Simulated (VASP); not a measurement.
Crystal: LaC2.

```
CELL_PARAMETERS angstrom
-1.96700 1.96700 3.28600
1.96700 -1.96700 3.28600
1.96700 1.96700 -3.28600
ATOMIC_POSITIONS crystal
La 0.00000 0.00000 0.00000
C 0.59700 0.59700 0.00000
C 0.40300 0.40300 0.00000
```

- Program: VASP 6.6.1
- Task: single point
- Functional: PBE
- Potentials or basis: VASP PAW PBE potentials, release 64 (La, C)
- Cutoff: 520 eV
- k mesh: 10 × 10 × 10
- Occupations: fermi-dirac, width 0.05 eV
- Spin: no spin polarisation

On this cell: pressure 2.2 GPa; largest force 1.381 eV/Å; band gap on the k mesh none (metal or under the smearing width).

The same run follows on a disturbed copy (atoms moved at random, drawn with an rms of 0.05 Å):

```
CELL_PARAMETERS angstrom
-1.96700 1.96700 3.28600
1.96700 -1.96700 3.28600
1.96700 1.96700 -3.28600
ATOMIC_POSITIONS crystal
La 0.98861 0.99936 0.99062
C 0.58544 0.59941 0.99563
C 0.39976 0.39378 0.99598
```

Question: What changes?

Answer: The energy (extrapolated to zero smearing) moves by -1.9 meV/atom; pressure 1.3 GPa; largest force 0.576 eV/Å; band gap on the k mesh none (metal or under the smearing width).

Forces in eV/Å, atoms in the order of the input:
```
La  -0.018  0.137 -0.100
C   -0.087  0.030  0.569
C    0.105 -0.168 -0.469
```

Stress tensor (GPa, compression positive):
```
 0.84 -0.04  0.22
-0.04  0.82 -0.22
 0.22 -0.22  2.12
```

Caveats: forces of over 1 eV/Å show positions far from the minimum, so gaps and moduli don't describe the material at rest (some runs).

Of two timed runs behind this (PBE single point; inputs of 3 atoms), the shorter took 2.7 min of wall time and the longer 9.7 min, on one MPI rank of AMD EPYC 7R13 (Zen 3). Launch command: `mpirun -np 1 vasp_std > vasp.out`. The hosts were shared, so the times are rough.
